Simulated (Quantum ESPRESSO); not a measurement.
# WO3 (Pm-3m) in Quantum ESPRESSO: convergence with k mesh

Aim: find how far k mesh must go before the results for WO3 settle, at PBE. This setting moves, with any that are tied to it; all else stays.

All numbers are computed with Quantum ESPRESSO 7.5; they aren't measurements. Logs are shortened: lines on timing, memory, paths and dates and some standing lists are left out, and cuts for length are marked.

### 1 The structure

It takes space group Pm-3m (No. 221, cubic). Conventional cell: a = 3.806 Å, b = 3.806 Å, c = 3.806 Å, α = 90.00°, β = 90.00°, γ = 90.00°. W (site symmetry m-3m) is surrounded by 6 O at 1.90 Å. Around O (site symmetry 4/mmm) lie 2 W at 1.90 Å.

The cell comes from a database or a generator and needn't be the stable form of this composition.

### 2 With k mesh 1 × 1 × 1

pw.in

```
&CONTROL
  calculation = 'scf'
  prefix = 'pwscf'
  outdir = './tmp'
  pseudo_dir = './pseudo'
  tprnfor = .true.
  tstress = .true.
  disk_io = 'nowf'
/
&SYSTEM
  ibrav = 0
  nat = 4
  ntyp = 2
  ecutwfc = 45
  ecutrho = 360
  nbnd = 24
  occupations = 'smearing'
  smearing = 'fd'
  degauss = 0.00734986
/
&ELECTRONS
  conv_thr = 8d-10
  electron_maxstep = 120
  mixing_beta = 0.5
/
ATOMIC_SPECIES
W    183.8400 w_pbe_v1.2.uspp.F.UPF
O     15.9990 o_pbe_v1.2.uspp.F.UPF
CELL_PARAMETERS angstrom
   3.8062047500    0.0000000000    0.0000000000
   0.0000000000    3.8062047500    0.0000000000
   0.0000000000    0.0000000000    3.8062047500
ATOMIC_POSITIONS crystal
W      0.0000000000    0.0000000000    0.0000000000
O      0.5000000000    0.0000000000    0.0000000000
O      0.0000000000    0.5000000000    0.0000000000
O      0.0000000000    0.0000000000    0.5000000000
K_POINTS automatic
1 1 1 0 0 0
```

Potentials or basis: GBRV 1.5 PBE.

Started as:

```bash
$ OMP_NUM_THREADS=1 pw.x -in pw.in > pw.out
```

It took 23 s on 1 thread of Arm Neoverse V1, shared host; peak memory 0.32 GiB.

What came out:

```yaml
Free_energy: -3461.3649 eV
Pressure: 68.4 GPa
```

### 3 With k mesh 2 × 2 × 2

Changes to pw.in since step 2:

```diff
@@ -38,2 +38,2 @@
 K_POINTS automatic
-1 1 1 0 0 0
+2 2 2 0 0 0
```

Potentials or basis: GBRV 1.5 PBE.

Started as:

```bash
$ OMP_NUM_THREADS=1 pw.x -in pw.in > pw.out
```

Run time: 23 s. Hardware: 1 thread of Arm Neoverse V1, shared host; peak memory 0.32 GiB.

What came out:

- Free energy: -3484.4829 eV
- Pressure: 8.1 GPa

### 4 With k mesh 3 × 3 × 3

Changes to pw.in since step 3:

```diff
@@ -38,2 +38,2 @@
 K_POINTS automatic
-2 2 2 0 0 0
+3 3 3 0 0 0
```

Started as:

```bash
$ OMP_NUM_THREADS=1 pw.x -in pw.in > pw.out
```

It took 16 s on 1 thread of Arm Neoverse V1, shared host; peak memory 0.32 GiB.

What came out:

```
Free energy            : -3485.7870 eV
Pressure               : 5.5 GPa
Band gap on the k mesh : 0.83 eV, indirect (least direct gap 1.55 eV)
```

### 5 With k mesh 4 × 4 × 4

Changes to pw.in since step 4:

```diff
@@ -38,2 +38,2 @@
 K_POINTS automatic
-3 3 3 0 0 0
+4 4 4 0 0 0
```

Started as:

```bash
$ OMP_NUM_THREADS=1 pw.x -in pw.in > pw.out
```

Run time: 23 s. Hardware: 1 thread of Arm Neoverse V1, shared host; peak memory 0.33 GiB.

What came out:

```yaml
Free_energy: -3486.0093 eV
Pressure: 5.2 GPa
Band_gap_on_the_k_mesh: 0.63 eV, indirect (least direct gap 1.66 eV)
```

### 6 With k mesh 5 × 5 × 5

Changes to pw.in since step 5:

```diff
@@ -38,2 +38,2 @@
 K_POINTS automatic
-4 4 4 0 0 0
+5 5 5 0 0 0
```

Potentials or basis: GBRV 1.5 PBE.

Started as:

```bash
$ OMP_NUM_THREADS=1 pw.x -in pw.in > pw.out
```

Run time: 20 s. Hardware: 1 thread of Arm Neoverse V1, shared host; peak memory 0.33 GiB.

It converged, with:

* Free energy: -3486.0575 eV
* Pressure: 5.2 GPa
* Band gap on the k mesh: 0.78 eV, indirect (least direct gap 1.68 eV)

### 7 With k mesh 6 × 6 × 6

Changes to pw.in since step 6:

```diff
@@ -38,2 +38,2 @@
 K_POINTS automatic
-5 5 5 0 0 0
+6 6 6 0 0 0
```

Started as:

```bash
$ OMP_NUM_THREADS=1 pw.x -in pw.in > pw.out
```

Wall time 26 s (1 thread of Arm Neoverse V1, shared host); peak memory 0.33 GiB.

Results (log left out):

* Free energy: -3486.0698 eV
* Pressure: 5.2 GPa
* Band gap on the k mesh: 0.66 eV, indirect (least direct gap 1.69 eV)

### 8 With k mesh 7 × 7 × 7

Changes to pw.in since step 7:

```diff
@@ -38,2 +38,2 @@
 K_POINTS automatic
-6 6 6 0 0 0
+7 7 7 0 0 0
```

Started as:

```bash
$ OMP_NUM_THREADS=1 pw.x -in pw.in > pw.out
```

Run time: 27 s. Hardware: 1 thread of Arm Neoverse V1, shared host; peak memory 0.33 GiB.

It converged, with:

| Item | Value |
| --- | --- |
| Free energy | -3486.0736 eV |
| Pressure | 5.2 GPa |
| Band gap on the k mesh | 0.73 eV, indirect (least direct gap 1.70 eV) |

### 9 With k mesh 8 × 8 × 8

Changes to pw.in since step 8:

```diff
@@ -38,2 +38,2 @@
 K_POINTS automatic
-7 7 7 0 0 0
+8 8 8 0 0 0
```

Potentials or basis: GBRV 1.5 PBE.

Started as:

```bash
$ OMP_NUM_THREADS=1 pw.x -in pw.in > pw.out
```

It took 37 s on 1 thread of Arm Neoverse V1, shared host; peak memory 0.34 GiB.

Results (log left out):

```yaml
Free_energy: -3486.0749 eV
Pressure: 5.2 GPa
Band_gap_on_the_k_mesh: 0.67 eV, indirect (least direct gap 1.70 eV)
```

### 10 With k mesh 10 × 10 × 10

Changes to pw.in since step 9:

```diff
@@ -38,2 +38,2 @@
 K_POINTS automatic
-8 8 8 0 0 0
+10 10 10 0 0 0
```

Potentials or basis: GBRV 1.5 PBE.

Started as:

```bash
$ OMP_NUM_THREADS=1 pw.x -in pw.in > pw.out
```

pw.out:

```text
This program is part of the open-source Quantum ESPRESSO suite
     for quantum simulation of materials; please cite
[... 6 lines left out ...]
     using ibrav=0 with symmetry is DISCOURAGED, use correct ibrav instead

     G-vector sticks info
     --------------------
     sticks:   dense  smooth     PW     G-vecs:    dense   smooth      PW
     Sum        1481     749    233                42931    15203    2601

     Using Slab Decomposition

     bravais-lattice index     =            0
     lattice parameter (alat)  =       7.1927  a.u.
     unit-cell volume          =     372.1115 (a.u.)^3
     number of atoms/cell      =            4
     number of atomic types    =            2
     number of electrons       =        32.00
     number of Kohn-Sham states=           24
     kinetic-energy cutoff     =      45.0000  Ry
     charge density cutoff     =     360.0000  Ry
     scf convergence threshold =      8.0E-10
     mixing beta               =       0.5000
     number of iterations used =            8  plain     mixing
     Exchange-correlation= SLA  PW   PBE  PBE
                           (   1   4   3   4   0   0   0)

     celldm(1)=   7.192685  celldm(2)=   0.000000  celldm(3)=   0.000000
     celldm(4)=   0.000000  celldm(5)=   0.000000  celldm(6)=   0.000000

     crystal axes: (cart. coord. in units of alat)
               a(1) = (   1.000000   0.000000   0.000000 )
               a(2) = (   0.000000   1.000000   0.000000 )
               a(3) = (   0.000000   0.000000   1.000000 )

     reciprocal axes: (cart. coord. in units 2 pi/alat)
               b(1) = (  1.000000  0.000000  0.000000 )
               b(2) = (  0.000000  1.000000  0.000000 )
               b(3) = (  0.000000  0.000000  1.000000 )

     PseudoPot. # 1 for W  read from file:
     w_pbe_v1.2.uspp.F.UPF
     Pseudo is Ultrasoft + core correction, Zval = 14.0
     Generated by new atomic code, or converted to UPF format
     Using radial grid of  923 points,  8 beta functions with:
                l(1) =   0
                l(2) =   0
                l(3) =   0
                l(4) =   1
                l(5) =   1
                l(6) =   2
                l(7) =   2
                l(8) =   3
     Q(r) pseudized with  6 coefficients,  rinner =    1.350   1.350   1.350
                                                       1.350   1.350   1.350
                                                       1.350

     PseudoPot. # 2 for O  read from file:
     o_pbe_v1.2.uspp.F.UPF
     Pseudo is Ultrasoft + core correction, Zval =  6.0
     Generated by new atomic code, or converted to UPF format
     Using radial grid of  737 points,  5 beta functions with:
                l(1) =   0
                l(2) =   0
                l(3) =   1
                l(4) =   1
                l(5) =   2
     Q(r) pseudized with  8 coefficients,  rinner =    0.900   0.900   0.900
                                                       0.900   0.900

     atomic species   valence    mass     pseudopotential
     W                14.00   183.84000     W ( 1.00)
     O                 6.00    15.99900     O ( 1.00)

     48 Sym. Ops., with inversion, found

   Cartesian axes

     site n.     atom                  positions (alat units)
         1        W      tau(   1) = (   0.0000000   0.0000000   0.0000000  )
         2        O      tau(   2) = (   0.5000000   0.0000000   0.0000000  )
         3        O      tau(   3) = (   0.0000000   0.5000000   0.0000000  )
         4        O      tau(   4) = (   0.0000000   0.0000000   0.5000000  )

     number of k points=    56  Fermi-Dirac smearing, width (Ry)=  0.0073
                       cart. coord. in units 2pi/alat
        k(    1) = (   0.0000000   0.0000000   0.0000000), wk =   0.0020000
        k(    2) = (   0.0000000   0.0000000   0.1000000), wk =   0.0120000
        k(    3) = (   0.0000000   0.0000000   0.2000000), wk =   0.0120000
        k(    4) = (   0.0000000   0.0000000   0.3000000), wk =   0.0120000
        k(    5) = (   0.0000000   0.0000000   0.4000000), wk =   0.0120000
        k(    6) = (   0.0000000   0.0000000  -0.5000000), wk =   0.0060000
[... 48 lines left out ...]
        k(   55) = (   0.4000000  -0.5000000  -0.5000000), wk =   0.0120000
        k(   56) = (  -0.5000000  -0.5000000  -0.5000000), wk =   0.0020000

     Dense  grid:    42931 G-vectors     FFT dimensions: (  45,  45,  45)

     Smooth grid:    15203 G-vectors     FFT dimensions: (  32,  32,  32)

     Check: negative core charge=   -0.000001

     Initial potential from superposition of free atoms

     starting charge      31.8997, renormalised to      32.0000

     negative rho (up, down):  6.190E-02 0.000E+00
     Starting wfcs are   25 randomized atomic wfcs

     Self-consistent Calculation

     iteration #  1     ecut=    45.00 Ry     beta= 0.50
     Davidson diagonalization with overlap
     ethr =  1.00E-02,  avg # of iterations =  4.8

     negative rho (up, down):  6.144E-02 0.000E+00
[... 103 lines left out ...]
     iteration # 13     ecut=    45.00 Ry     beta= 0.50
     Davidson diagonalization with overlap
     ethr =  5.07E-12,  avg # of iterations =  1.0

     negative rho (up, down):  6.421E-02 0.000E+00

     End of self-consistent calculation

          k = 0.0000 0.0000 0.0000 (  1863 PWs)   bands (ev):

   -68.6980 -32.9061 -32.9061 -32.9061 -12.3197 -11.5251 -11.5251   2.9961
     2.9961   2.9961   4.9173   4.9173   4.9173   5.0587   5.0587   5.0587
     6.7557   6.7557   6.7557  11.7567  11.7567  12.9216  20.4864  20.5246
[... 111 lines left out ...]
   -68.6983 -32.9737 -32.9664 -32.8995 -11.7528 -10.4209 -10.2519  -0.9471
    -0.4272   0.7330   2.6041   2.7002   3.8988   4.1765   4.2283   5.9907
     9.9633  10.2382  11.4075  13.1873  16.6422  18.1399  18.5487  18.9649

          k = 0.0000-0.5000-0.5000 (  1924 PWs)   bands (ev):

   -68.6983 -32.9735 -32.9735 -32.8993 -11.7445 -10.2483 -10.2483  -1.0449
    -0.7178   0.6211   2.6094   2.6094   3.8772   4.1873   4.1873   6.0767
    10.2400  10.2400  11.5984  13.2268  16.8562  18.5284  18.5284  18.6754

          k = 0.1000 0.1000 0.1000 (  1899 PWs)   bands (ev):
[... 79 lines left out ...]
   -68.6983 -32.9732 -32.9661 -32.9060 -11.6321 -10.4177 -10.2486  -0.9458
    -0.4268   0.7420   2.2493   2.3466   3.3262   4.5532   4.6006   5.9921
    10.0504  10.3198  11.4104  13.8265  16.5173  18.1799  18.5978  18.9465

          k = 0.1000-0.5000-0.5000 (  1908 PWs)   bands (ev):

   -68.6983 -32.9729 -32.9729 -32.9057 -11.6236 -10.2450 -10.2450  -1.0436
    -0.7175   0.6303   2.2555   2.2555   3.3120   4.5631   4.5631   6.0778
    10.3226  10.3226  11.6006  13.8666  16.6565  18.6172  18.6172  18.6773

          k = 0.2000 0.2000 0.2000 (  1899 PWs)   bands (ev):
[... 49 lines left out ...]
   -68.6983 -32.9721 -32.9651 -32.9236 -11.2967 -10.4091 -10.2399  -0.9429
    -0.4285   0.7657   1.6546   1.7334   2.0688   5.1849   5.1984   5.9957
    10.3281  10.5765  11.4181  15.2960  16.1848  18.2513  18.7722  19.0032

          k = 0.2000-0.5000-0.5000 (  1900 PWs)   bands (ev):

   -68.6983 -32.9718 -32.9718 -32.9234 -11.2875 -10.2364 -10.2364  -1.0401
    -0.7193   0.6545   1.6614   1.6614   2.0311   5.1944   5.1944   6.0807
    10.5808  10.5808  11.6066  15.3448  16.1984  18.6814  18.8654  18.8654

          k = 0.3000 0.3000 0.3000 (  1893 PWs)   bands (ev):
[... 25 lines left out ...]
   -68.6984 -32.9709 -32.9638 -32.9453 -10.8344 -10.3976 -10.2290  -0.9412
    -0.4518   0.6682   0.7949   1.1493   1.2789   5.6616   5.6924   6.0010
    10.7757  10.9915  11.4282  15.7887  16.8874  18.3049  19.0717  19.2087

          k = 0.3000-0.5000-0.5000 (  1880 PWs)   bands (ev):

   -68.6984 -32.9704 -32.9704 -32.9448 -10.8235 -10.2256 -10.2256  -1.0359
    -0.7373   0.6692   0.6849   1.1563   1.1563   5.7028   5.7028   6.0843
    10.9989  10.9989  11.6138  15.7194  16.9638  18.6868  19.2316  19.2316

          k = 0.4000 0.4000 0.4000 (  1884 PWs)   bands (ev):
[... 7 lines left out ...]
   -68.6984 -32.9699 -32.9632 -32.9628 -10.4302 -10.3648 -10.2202  -0.9550
    -0.6479  -0.1533   0.8069   0.8360   0.9443   5.9182   5.9695   6.0208
    11.2316  11.3975  11.4600  15.4888  18.0056  18.4204  19.4248  19.4956

          k = 0.4000-0.5000-0.5000 (  1888 PWs)   bands (ev):

   -68.6984 -32.9695 -32.9695 -32.9623 -10.3943 -10.2168 -10.2168  -1.0326
    -0.8487  -0.2665   0.7097   0.8309   0.8309   5.9964   5.9964   6.0872
    11.4311  11.4311  11.6195  15.3794  18.2051  18.6907  19.6676  19.6676

          k =-0.5000-0.5000-0.5000 (  1904 PWs)   bands (ev):

   -68.6984 -32.9692 -32.9692 -32.9692 -10.2134 -10.2134 -10.2134  -1.0315
    -1.0315  -0.4799   0.7193   0.7193   0.7193   6.0882   6.0882   6.0882
    11.6218  11.6218  11.6218  15.2580  18.6921  18.6921  19.9652  19.9652

     the Fermi energy is     6.4995 ev

!    total energy              =    -256.22179507 Ry
     estimated scf accuracy    <          7.4E-10 Ry
     smearing contrib. (-TS)   =      -0.00026006 Ry
     internal energy E=F+TS    =    -256.22153501 Ry

     The total energy is F=E-TS. E is the sum of the following terms:
     one-electron contribution =    -122.86976512 Ry
     hartree contribution      =      73.78022596 Ry
     xc contribution           =     -62.99763839 Ry
     ewald contribution        =    -144.13435746 Ry

     convergence has been achieved in  13 iterations

     negative rho (up, down):  6.421E-02 0.000E+00

     Forces acting on atoms (cartesian axes, Ry/au):

     atom    1 type  1   force =     0.00000000    0.00000000    0.00000000
     atom    2 type  2   force =     0.00000000    0.00000000    0.00000000
     atom    3 type  2   force =     0.00000000    0.00000000    0.00000000
     atom    4 type  2   force =     0.00000000    0.00000000    0.00000000

     Total force =     0.000000     Total SCF correction =     0.000000

     Computing stress (Cartesian axis) and pressure

     negative rho (up, down):  6.421E-02 0.000E+00
          total   stress  (Ry/bohr**3)                   (kbar)     P=       51.63
   0.00035100   0.00000000   0.00000000           51.63        0.00        0.00
   0.00000000   0.00035100   0.00000000            0.00       51.63        0.00
   0.00000000   0.00000000   0.00035100            0.00        0.00       51.63

=------------------------------------------------------------------------------=
   JOB DONE.
=------------------------------------------------------------------------------=
```

It took 51 s on 1 thread of Arm Neoverse V1, shared host; peak memory 0.36 GiB.

Results:

```
Free energy            : -3486.0751 eV
Pressure               : 5.2 GPa
Band gap on the k mesh : 0.67 eV, indirect (least direct gap 1.70 eV)
```

### 11 The series at a glance

```
      k mesh  energy less the tightest run, at zero smearing (meV/atom)  pressure (GPa)  SCF cycles  CPU time (s)  peak memory (GiB)
   1 × 1 × 1                                                    6285.08           68.39          22            23               0.32
   2 × 2 × 2                                                     411.41            8.09          19            23               0.32
   3 × 3 × 3                                                      73.25            5.50          12            16               0.32
   4 × 4 × 4                                                      17.50            5.24          15            23               0.33
   5 × 5 × 5                                                       4.88            5.18          12            20               0.33
   6 × 6 × 6                                                       1.62            5.17          12            26               0.33
   7 × 7 × 7                                                       0.56            5.17          12            27               0.33
   8 × 8 × 8                                                       0.15            5.17          13            37               0.34
10 × 10 × 10                                                       0.00            5.16          13            51               0.36
```

Against the tightest run, the energy stays within 1 meV/atom from 7 × 7 × 7 on; the pressure stays within 0.1 GPa from 4 × 4 × 4 on. Meshes of other sizes hit other points, so gaps and Fermi surfaces needn't settle smoothly. The tightest run that finished is the yardstick and may itself not be fully converged.

Caveats: spin-orbit coupling is left out, which moves the levels of the heavy elements.
